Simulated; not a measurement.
**NbRh₃: 30 steps of 2.0 fs from 800 K**

Computed with an electronic-structure code, DFT, PBEsol, all-electron LAPW, scalar-relativistic.

Command: `dft run input.yaml --threads 2 --pin off --max-ram 6144MiB --backend cpu --events-out ev --progress --plain --runs-dir out` The run took 33 min on 2 threads of Arm Neoverse V2 (shared host), peak memory 1 GiB.

```yaml
crystal:
  lattice:
    - [3.865, 0.0, 0.0]
    - [0.0, 3.865, 0.0]
    - [0.0, 0.0, 3.865]
  atoms:
    - { symbol: Nb, position: [0.0, 0.0, 0.0] }
    - { symbol: Rh, position: [0.0, 0.5, 0.5] }
    - { symbol: Rh, position: [0.5, 0.0, 0.5] }
    - { symbol: Rh, position: [0.5, 0.5, 0.0] }
kpoints:
  mp_grid: { grid: [5, 5, 5] }
scf:
  occupations: { method: fermi_dirac, width: 0.08 }
hamiltonian:
  xc: pbesol
  pseudopotentials: { kind: all_electron, lapw: { basis_error: 0.001 } }
output:
  forces: true
  stress: true
md:
  timestep: 2.0
  n_steps: 30
  ensemble: nve
  temperature: 800
  initial_velocities: maxwell_boltzmann
  seed: 906528
```

The cell comes from COD entry 1523501, which wasn't checked; take it as a given geometry.

Each frame lists Cartesian positions (Å) and forces (eV/Å). Free energies count from the first step, -494260.5942 eV.

Step 0 (t = 0.0 fs): E = 0.0 meV, T = 800 K, conserved energy 0.0 meV

```
Nb    0.0000    0.0000    0.0000     0.000   0.000   0.000
Rh    0.0000    1.9325    1.9325     0.000   0.000   0.000
Rh    1.9325    0.0000    1.9325     0.000   0.000   0.000
Rh    1.9325    1.9325    0.0000     0.000   0.000   0.000
```

Step 1 (t = 2.0 fs): E = +1.2 meV, T = 797 K, conserved energy 0.0 meV

```
Nb   -0.0059   -0.0044    0.0045     0.041   0.031  -0.029
Rh   -0.0025    1.9307    1.9325     0.062   0.010   0.001
Rh    1.9311   -0.0015    1.9290     0.001   0.039   0.035
Rh    1.9418    1.9398   -0.0006    -0.104  -0.080  -0.006
```

Step 2 (t = 4.0 fs): E = +4.8 meV, T = 788 K, conserved energy 0.0 meV

```
Nb   -0.0118   -0.0089    0.0089     0.083   0.062  -0.058
Rh   -0.0050    1.9288    1.9325     0.123   0.021   0.002
Rh    1.9297   -0.0029    1.9256     0.002   0.078   0.070
Rh    1.9510    1.9471   -0.0011    -0.209  -0.161  -0.013
```

Step 3 (t = 6.0 fs): E = +10.8 meV, T = 772 K, conserved energy 0.0 meV

```
Nb   -0.0177   -0.0132    0.0134     0.128   0.095  -0.088
Rh   -0.0075    1.9270    1.9324     0.184   0.031   0.002
Rh    1.9283   -0.0043    1.9222     0.004   0.117   0.105
Rh    1.9601    1.9543   -0.0017    -0.316  -0.244  -0.019
```

Step 4 (t = 8.0 fs): E = +19.2 meV, T = 751 K, conserved energy 0.0 meV

```
Nb   -0.0235   -0.0176    0.0178     0.174   0.131  -0.118
Rh   -0.0099    1.9252    1.9324     0.244   0.043   0.003
Rh    1.9270   -0.0057    1.9188     0.006   0.156   0.140
Rh    1.9692    1.9614   -0.0023    -0.424  -0.329  -0.026
```

Step 5 (t = 10.0 fs): E = +30.0 meV, T = 723 K, conserved energy 0.0 meV

```
Nb   -0.0293   -0.0219    0.0222     0.223   0.169  -0.148
Rh   -0.0122    1.9234    1.9324     0.303   0.054   0.004
Rh    1.9256   -0.0070    1.9155     0.009   0.194   0.176
Rh    1.9780    1.9684   -0.0029    -0.535  -0.417  -0.032
```

Step 6 (t = 12.0 fs): E = +42.9 meV, T = 690 K, conserved energy 0.0 meV

```
Nb   -0.0349   -0.0261    0.0265     0.276   0.210  -0.178
Rh   -0.0144    1.9216    1.9324     0.360   0.065   0.005
Rh    1.9242   -0.0082    1.9122     0.011   0.231   0.212
Rh    1.9867    1.9752   -0.0035    -0.647  -0.507  -0.038
```

Step 7 (t = 14.0 fs): E = +57.9 meV, T = 651 K, conserved energy 0.0 meV

```
Nb   -0.0405   -0.0303    0.0307     0.332   0.255  -0.209
Rh   -0.0164    1.9199    1.9324     0.415   0.077   0.005
Rh    1.9228   -0.0094    1.9090     0.014   0.267   0.248
Rh    1.9951    1.9819   -0.0041    -0.761  -0.599  -0.044
```

Step 8 (t = 16.0 fs): E = +74.8 meV, T = 608 K, conserved energy 0.0 meV

```
Nb   -0.0459   -0.0343    0.0348     0.391   0.302  -0.241
Rh   -0.0183    1.9182    1.9324     0.467   0.088   0.006
Rh    1.9214   -0.0104    1.9059     0.017   0.302   0.285
Rh    2.0033    1.9883   -0.0047    -0.875  -0.692  -0.050
```

Step 9 (t = 18.0 fs): E = +93.3 meV, T = 560 K, conserved energy 0.0 meV

```
Nb   -0.0511   -0.0382    0.0389     0.452   0.352  -0.272
Rh   -0.0200    1.9165    1.9324     0.516   0.100   0.007
Rh    1.9201   -0.0114    1.9029     0.020   0.334   0.321
Rh    2.0111    1.9944   -0.0054    -0.989  -0.786  -0.056
```

Step 10 (t = 20.0 fs):

```
Nb   -0.0562   -0.0420    0.0428
Rh   -0.0215    1.9148    1.9324
Rh    1.9187   -0.0122    1.9001
Rh    2.0185    2.0003   -0.0061
```

Step 11 (t = 22.0 fs): E = +134.2 meV, T = 455 K, conserved energy +0.1 meV

```
Nb   -0.0610   -0.0456    0.0466     0.580   0.457  -0.335
Rh   -0.0228    1.9132    1.9324     0.604   0.122   0.008
Rh    1.9174   -0.0129    1.8973     0.027   0.393   0.391
Rh    2.0255    2.0058   -0.0067    -1.211  -0.972  -0.065
```

Step 12 (t = 24.0 fs): E = +155.7 meV, T = 400 K, conserved energy +0.1 meV

```
Nb   -0.0656   -0.0490    0.0502     0.646   0.512  -0.366
Rh   -0.0239    1.9116    1.9324     0.641   0.133   0.009
Rh    1.9160   -0.0134    1.8947     0.030   0.418   0.425
Rh    2.0321    2.0110   -0.0075    -1.317  -1.062  -0.068
```

Step 13 (t = 26.0 fs): E = +177.2 meV, T = 344 K, conserved energy +0.1 meV

```
Nb   -0.0699   -0.0522    0.0537     0.710   0.566  -0.396
Rh   -0.0248    1.9101    1.9324     0.674   0.144   0.009
Rh    1.9147   -0.0138    1.8923     0.034   0.439   0.458
Rh    2.0382    2.0158   -0.0082    -1.419  -1.148  -0.070
```

Step 14 (t = 28.0 fs): E = +198.4 meV, T = 290 K, conserved energy +0.2 meV

```
Nb   -0.0740   -0.0552    0.0571     0.773   0.618  -0.425
Rh   -0.0254    1.9087    1.9324     0.702   0.154   0.009
Rh    1.9134   -0.0140    1.8901     0.039   0.457   0.488
Rh    2.0437    2.0201   -0.0090    -1.514  -1.230  -0.072
```

Step 15 (t = 30.0 fs): E = +218.7 meV, T = 237 K, conserved energy +0.2 meV

```
Nb   -0.0777   -0.0579    0.0602     0.833   0.668  -0.453
Rh   -0.0257    1.9073    1.9324     0.725   0.165   0.009
Rh    1.9121   -0.0140    1.8880     0.044   0.472   0.516
Rh    2.0487    2.0240   -0.0098    -1.602  -1.305  -0.072
```

Step 16 (t = 32.0 fs): E = +237.6 meV, T = 189 K, conserved energy +0.2 meV

```
Nb   -0.0810   -0.0603    0.0632     0.889   0.715  -0.480
Rh   -0.0258    1.9059    1.9324     0.742   0.175   0.008
Rh    1.9108   -0.0139    1.8861     0.050   0.482   0.542
Rh    2.0531    2.0274   -0.0106    -1.680  -1.372  -0.071
```

Step 17 (t = 34.0 fs): E = +254.7 meV, T = 145 K, conserved energy +0.3 meV

```
Nb   -0.0840   -0.0624    0.0660     0.939   0.757  -0.504
Rh   -0.0255    1.9046    1.9324     0.752   0.186   0.007
Rh    1.9096   -0.0136    1.8845     0.057   0.487   0.565
Rh    2.0568    2.0303   -0.0115    -1.748  -1.430  -0.068
```

Step 18 (t = 36.0 fs): E = +269.3 meV, T = 107 K, conserved energy +0.3 meV

```
Nb   -0.0866   -0.0642    0.0686     0.982   0.793  -0.527
Rh   -0.0250    1.9034    1.9324     0.757   0.197   0.006
Rh    1.9083   -0.0130    1.8830     0.065   0.489   0.584
Rh    2.0599    2.0326   -0.0123    -1.804  -1.478  -0.063
```

Step 19 (t = 38.0 fs): E = +281.1 meV, T = 77 K, conserved energy +0.3 meV

```
Nb   -0.0888   -0.0657    0.0709     1.018   0.822  -0.547
Rh   -0.0242    1.9023    1.9325     0.755   0.208   0.004
Rh    1.9071   -0.0124    1.8817     0.075   0.485   0.600
Rh    2.0623    2.0344   -0.0132    -1.847  -1.515  -0.057
```

Step 20 (t = 40.0 fs): E = +289.8 meV, T = 55 K, conserved energy +0.3 meV

```
Nb   -0.0906   -0.0669    0.0730     1.046   0.844  -0.565
Rh   -0.0232    1.9012    1.9325     0.746   0.219   0.002
Rh    1.9059   -0.0115    1.8807     0.086   0.476   0.612
Rh    2.0641    2.0356   -0.0142    -1.878  -1.540  -0.049
```

Step 21 (t = 42.0 fs): E = +295.2 meV, T = 41 K, conserved energy +0.3 meV

```
Nb   -0.0919   -0.0677    0.0749     1.064   0.858  -0.581
Rh   -0.0218    1.9003    1.9325     0.730   0.231   0.000
Rh    1.9048   -0.0104    1.8799     0.100   0.463   0.620
Rh    2.0651    2.0363   -0.0151    -1.894  -1.552  -0.039
```

Step 22 (t = 44.0 fs): E = +297.1 meV, T = 36 K, conserved energy +0.3 meV

```
Nb   -0.0928   -0.0681    0.0766     1.073   0.863  -0.594
Rh   -0.0202    1.8994    1.9325     0.708   0.244  -0.003
Rh    1.9036   -0.0092    1.8794     0.115   0.445   0.625
Rh    2.0654    2.0363   -0.0160    -1.896  -1.552  -0.028
```

Step 23 (t = 46.0 fs): E = +295.5 meV, T = 40 K, conserved energy +0.3 meV

```
Nb   -0.0933   -0.0682    0.0780     1.072   0.860  -0.604
Rh   -0.0183    1.8986    1.9326     0.679   0.256  -0.006
Rh    1.9026   -0.0078    1.8791     0.132   0.422   0.625
Rh    2.0650    2.0358   -0.0170    -1.883  -1.538  -0.015
```

Step 24 (t = 48.0 fs): E = +290.6 meV, T = 53 K, conserved energy +0.3 meV

```
Nb   -0.0933   -0.0679    0.0791     1.062   0.848  -0.611
Rh   -0.0162    1.8979    1.9326     0.644   0.269  -0.010
Rh    1.9015   -0.0063    1.8790     0.150   0.395   0.621
Rh    2.0639    2.0347   -0.0180    -1.856  -1.512   0.000
```

Step 25 (t = 50.0 fs): E = +282.4 meV, T = 74 K, conserved energy +0.3 meV

```
Nb   -0.0929   -0.0673    0.0800     1.043   0.829  -0.616
Rh   -0.0138    1.8973    1.9326     0.603   0.282  -0.013
Rh    1.9006   -0.0046    1.8791     0.170   0.363   0.614
Rh    2.0621    2.0330   -0.0190    -1.816  -1.474   0.016
```

Step 26 (t = 52.0 fs): E = +271.4 meV, T = 102 K, conserved energy +0.3 meV

```
Nb   -0.0920   -0.0663    0.0806     1.015   0.802  -0.618
Rh   -0.0112    1.8968    1.9326     0.555   0.295  -0.017
Rh    1.8997   -0.0028    1.8795     0.192   0.327   0.603
Rh    2.0596    2.0308   -0.0199    -1.762  -1.424   0.033
```

Step 27 (t = 54.0 fs): E = +257.9 meV, T = 137 K, conserved energy +0.2 meV

```
Nb   -0.0907   -0.0650    0.0810     0.980   0.768  -0.618
Rh   -0.0084    1.8964    1.9326     0.502   0.308  -0.021
Rh    1.8988   -0.0008    1.8801     0.214   0.288   0.588
Rh    2.0564    2.0281   -0.0209    -1.697  -1.364   0.050
```

Step 28 (t = 56.0 fs): E = +242.4 meV, T = 177 K, conserved energy +0.2 meV

```
Nb   -0.0890   -0.0634    0.0811     0.938   0.729  -0.614
Rh   -0.0053    1.8962    1.9326     0.444   0.321  -0.025
Rh    1.8981    0.0013    1.8809     0.238   0.244   0.571
Rh    2.0527    2.0248   -0.0218    -1.620  -1.294   0.068
```

Step 29 (t = 58.0 fs): E = +225.4 meV, T = 220 K, conserved energy +0.2 meV

```
Nb   -0.0869   -0.0614    0.0810     0.890   0.685  -0.609
Rh   -0.0022    1.8960    1.9326     0.381   0.333  -0.028
Rh    1.8974    0.0034    1.8820     0.262   0.198   0.550
Rh    2.0483    2.0210   -0.0227    -1.533  -1.217   0.087
```

Step 30 (t = 60.0 fs): E = +207.3 meV, T = 267 K, conserved energy +0.2 meV

```
Nb   -0.0845   -0.0592    0.0806     0.838   0.637  -0.601
Rh    0.0011    1.8960    1.9326     0.314   0.345  -0.032
Rh    1.8968    0.0056    1.8832     0.286   0.150   0.527
Rh    2.0433    2.0168   -0.0236    -1.437  -1.132   0.105
```

Problem. Give the energy and forces of step 10.

Solution. E = +113.4 meV, T = 509 K, conserved energy +0.1 meV
```
Nb   -0.0562   -0.0420    0.0428     0.515   0.404  -0.304
Rh   -0.0215    1.9148    1.9324     0.562   0.111   0.008
Rh    1.9187   -0.0122    1.9001     0.024   0.365   0.356
Rh    2.0185    2.0003   -0.0061    -1.101  -0.880  -0.060
```

Problem. What is the mean temperature over the last 16 frames?

Solution. 122 K; so short a run of so small a cell isn't equilibrated.
